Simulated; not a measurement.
## CsI: sound and stiffness along [100], [110] and [111]

Computed with an electronic-structure code, DFT LDA, scalar-relativistic, plane waves, PAW. Cutoff 420 eV, 6×6×6 k-points (Γ-centred), fixed occupations. No spin polarisation.

The cell, relaxed at this level:
```cif
data_structure
_symmetry_space_group_name_H-M 'Fm-3m'
_symmetry_Int_Tables_number 225
_cell_length_a 7.4582
_cell_length_b 7.4582
_cell_length_c 7.4582
_cell_angle_alpha 90.000
_cell_angle_beta 90.000
_cell_angle_gamma 90.000
_cell_volume 414.86
loop_
_atom_site_label
_atom_site_type_symbol
_atom_site_symmetry_multiplicity
_atom_site_Wyckoff_symbol
_atom_site_fract_x
_atom_site_fract_y
_atom_site_fract_z
_atom_site_occupancy
Cs1 Cs 4 a 0.00000 0.00000 0.00000 1
I1 I 4 b 0.50000 0.00000 0.00000 1
```

With ions relaxed, on the cubic axes: C11 = 34.2, C12 = 2.8, C44 = 1.9 GPa. The density is 4.160 g/cm³.

Task: Is the crystal stable against strain, and how anisotropic is it?

Result: Born's conditions hold: C11 + 2C12 = 39.9, C11 − C12 = 31.3 and C44 = 1.9 GPa are all positive. B = (C11 + 2C12)/3 = 13.3 GPa. The two shear moduli are C44 and C′ = (C11 − C12)/2 = 15.7 GPa, so Zener's ratio is A = C44/C′ = 0.12: the shear C44 is the soft one, as in NaCl, KCl, the halide perovskites and the bcc metals V, Nb, Cr and Mo. The Cauchy pressure C12 − C44 is 1.0 GPa; it would vanish for pair forces between atoms on inversion centres at zero pressure, and a positive value is usual with metallic or many-body binding.

Task: Give the sound speeds along the three symmetry directions.

Result: The Christoffel equation gives ρv² for each branch:
| direction | branch | ρv² | GPa | v (m/s) |
| --- | --- | --- | --- | --- |
| [100] | L | C11 | 34.2 | 2867 |
| [100] | T (×2) | C44 | 1.9 | 670 |
| [110] | L | (C11 + C12 + 2C44)/2 | 20.4 | 2214 |
| [110] | T, u ∥ [001] | C44 | 1.9 | 670 |
| [110] | T, u ∥ [1-10] | (C11 − C12)/2 | 15.7 | 1941 |
| [111] | L | (C11 + 2C12 + 4C44)/3 | 15.8 | 1948 |
| [111] | T (×2) | (C11 − C12 + C44)/3 | 11.1 | 1632 |

Task: How does Young's modulus depend on direction?

Result: Inverting gives S11 = 29.626, S12 = -2.272, S44 = 534.759 TPa⁻¹. Along a unit vector (l, m, n), 1/E = S11 − 2(S11 − S12 − S44/2)(l²m² + m²n² + n²l²), where the last bracket is 0, 1/4 and 1/3 for [100], [110] and [111]: E = 34, 7 and 5 GPa. With A < 1 the cube edge is stiffest. For a film on (001), the biaxial modulus is C11 + C12 − 2C12²/C11 = 37 GPa and the normal strain is −2C12/C11 = -0.17 times the in-plane one.

This rock-salt form isn't the usual stable structure of the compound.

Wall-clock times: LDA elastic-constant run (2 atoms), 25 s; LDA phonon run, 63 s. They ran on one thread (processor not recorded). The times give a sense of scale, and aren't a controlled comparison. The program was a development build.
